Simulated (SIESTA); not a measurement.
**LaTiO3: energy against volume and a worked fit**

```
CELL_PARAMETERS angstrom
3.92000 0.00000 0.00000
0.00000 3.92000 0.00000
0.00000 0.00000 3.92000
ATOMIC_POSITIONS crystal
La 0.00000 0.00000 0.00000
Ti 0.50000 0.50000 0.50000
O 0.50000 0.00000 0.50000
O 0.00000 0.50000 0.50000
O 0.50000 0.50000 0.00000
```

Measurements of this composition are mostly on another form, of space group No. 62.

The cell was scaled at fixed shape and fractions and run with SIESTA, files PseudoDojo sr-pbesol-0.4.1-standard, DZP (energy shift 0.003 Ry; two zetas on semicore shells); PBEsol, k mesh 7 × 7 × 7 on the cell of 5 atoms, fermi-dirac occupations of 0.05 eV, no spin polarisation, no spin-orbit coupling. Energies are those that the program minimises, any entropy of the smearing included. For a metal such a mesh isn't converged to the digits shown.

```tsv
V (Å³/atom)	energy over the lowest row (meV/atom)
11.3244	39.54
11.5654	18.90
11.8063	?
12.0473	0.00
12.2882	0.38
12.5291	6.35
12.7701	17.45
```

Question: Fit the third-order Birch-Murnaghan form, give V0, B0 and B′, and predict the energy left open.

Answer: With y = (V0/V)^(2/3), E = E0 + (9 V0 B0/16) [(y - 1)³ B′ + (y - 1)² (6 - 4y)]. Least squares through the rows shown give V0 = 12.1533 Å³/atom, E0 = -0.56 meV, B0 = 201.0 GPa (1 eV/Å³ = 160.218 GPa) and B′ = 4.23, with a largest miss of 0.03 meV. At V = 11.8063 the form with these constants gives 5.98 meV; the run gave 6.00 meV an atom.

Run time: the PBEsol equation of state behind this (5 atoms in its input) took 16 min of wall time on one thread of Arm Neoverse V2. The host was shared with other jobs, which can slow a run.
